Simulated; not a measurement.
# LDA, PBE, PBEsol and r²SCAN on Pt

```xyz
1
Lattice="0.0000 1.9716 1.9716 1.9716 0.0000 1.9716 1.9716 1.9716 0.0000" Properties=species:S:1:pos:R:3 pbc="T T T"
Pt    0.0000    0.0000    0.0000
```

The cell is the one relaxed in the Materials Project (mp-126), not relaxed further here; entries there can be hypothetical.

No spin–orbit coupling, which matters for the heavy atoms here.

One fixed cell is solved with several functionals by all-electron LAPW, scalar-relativistically. A positive pressure means that the functional wants a larger cell.

Numerical set-up: a Γ-centred 16×16×16 k mesh, Fermi–Dirac smearing of 0.05 eV, basis error target 0.25 meV/atom, no spin polarisation.

(1) Order the settings by the pressure that they give at this fixed cell, lowest first.
A. PBEsol
B. PBE
C. LDA
D. r²SCAN

Results:

(1) C (-10.50 GPa), A (-5.26 GPa), D (-0.59 GPa), B (5.29 GPa).

Time and hardware: 4 timed runs behind this needed 27 to 37 s of wall time each, on one thread (processor not recorded). The program was a development build.
